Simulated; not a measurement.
**Density of states of AgI**

```xyz
2
Lattice="0.0000 3.0335 3.0335 3.0335 0.0000 3.0335 3.0335 3.0335 0.0000" Properties=species:S:1:pos:R:3 pbc="T T T"
Ag    0.0000    0.0000    0.0000
I     3.0335    3.0335    3.0335
```

The cell is COD entry 1509386, as deposited and not checked against the literature; nothing was relaxed.

No spin–orbit coupling, which matters for the heavy atoms here.

Method: DFT, PBE, all-electron LAPW, scalar-relativistic.

The runs use a Γ-centred 8×8×8 k mesh, Fermi–Dirac smearing of 0.01 eV, basis error target 0.25 meV/atom, no spin polarisation.

States per eV and cell, averaged over 0.4 eV, from -5.1 to 5.5 eV, with energies (bin centres) from the valence-band top; empty bins are left out. The partial columns, the largest 4 alone, are projections on Löwdin-orthogonalised atomic shells (those that the program's projection atoms carry: the occupied ones and, for some elements, an empty d or f shell; other empty shells have no column), summed over atoms of an element. Weights on diffuse s and p shells depend on that basis and aren't pure angular character.

| E (eV) | total | Ag 4d | I 5p | Ag 5s | I 5s |
| --- | --- | --- | --- | --- | --- |
| -5.0 | 0.78 | 0.16 | 0.46 | 0.15 | 0.00 |
| -4.6 | 2.79 | 0.82 | 1.58 | 0.36 | 0.02 |
| -4.2 | 5.01 | 2.82 | 2.06 | 0.09 | 0.01 |
| -3.8 | 5.09 | 3.44 | 1.58 | 0.02 | 0.01 |
| -3.4 | 2.46 | 2.23 | 0.21 | 0.00 | 0.00 |
| -3.0 | 9.00 | 8.79 | 0.16 | 0.01 | 0.03 |
| -2.6 | 4.67 | 3.28 | 1.00 | 0.32 | 0.06 |
| -2.2 | 1.90 | 0.82 | 0.94 | 0.09 | 0.03 |
| -1.8 | 1.96 | 0.66 | 1.18 | 0.07 | 0.01 |
| -1.4 | 2.12 | 0.58 | 1.45 | 0.05 | 0.01 |
| -1.0 | 1.67 | 0.47 | 1.13 | 0.03 | 0.01 |
| -0.6 | 1.66 | 0.47 | 1.13 | 0.02 | 0.01 |
| -0.2 | 0.89 | 0.25 | 0.62 | 0.00 | 0.00 |
| 1.0 | 0.08 | 0.00 | 0.01 | 0.06 | 0.00 |
| 1.4 | 0.19 | 0.00 | 0.02 | 0.14 | 0.01 |
| 1.8 | 0.30 | 0.00 | 0.05 | 0.21 | 0.01 |
| 2.2 | 0.44 | 0.00 | 0.08 | 0.28 | 0.02 |
| 2.6 | 0.67 | 0.01 | 0.14 | 0.40 | 0.02 |
| 3.0 | 1.03 | 0.02 | 0.23 | 0.58 | 0.03 |
| 3.4 | 1.31 | 0.01 | 0.25 | 0.61 | 0.04 |
| 3.8 | 0.99 | 0.01 | 0.13 | 0.31 | 0.02 |
| 4.6 | 0.53 | 0.00 | 0.05 | 0.10 | 0.00 |
| 5.0 | 1.20 | 0.00 | 0.07 | 0.13 | 0.00 |
| 5.4 | 1.13 | 0.00 | 0.04 | 0.06 | 0.00 |

Question: Which of the resolved shells contributes most in the top eV of the valence band?

Answer: I 5p, with 69 % of all states there; Ag 4d follows with 28 %.

Question: Where is the centre of the filled Ag 4d states between -14 eV and the top of the filled states?

Answer: -3.14 eV from the valence-band top.

Cost: the run behind this (2 atoms in its input) took 23 s (wall time) on one thread (processor not recorded). The program was a development build.
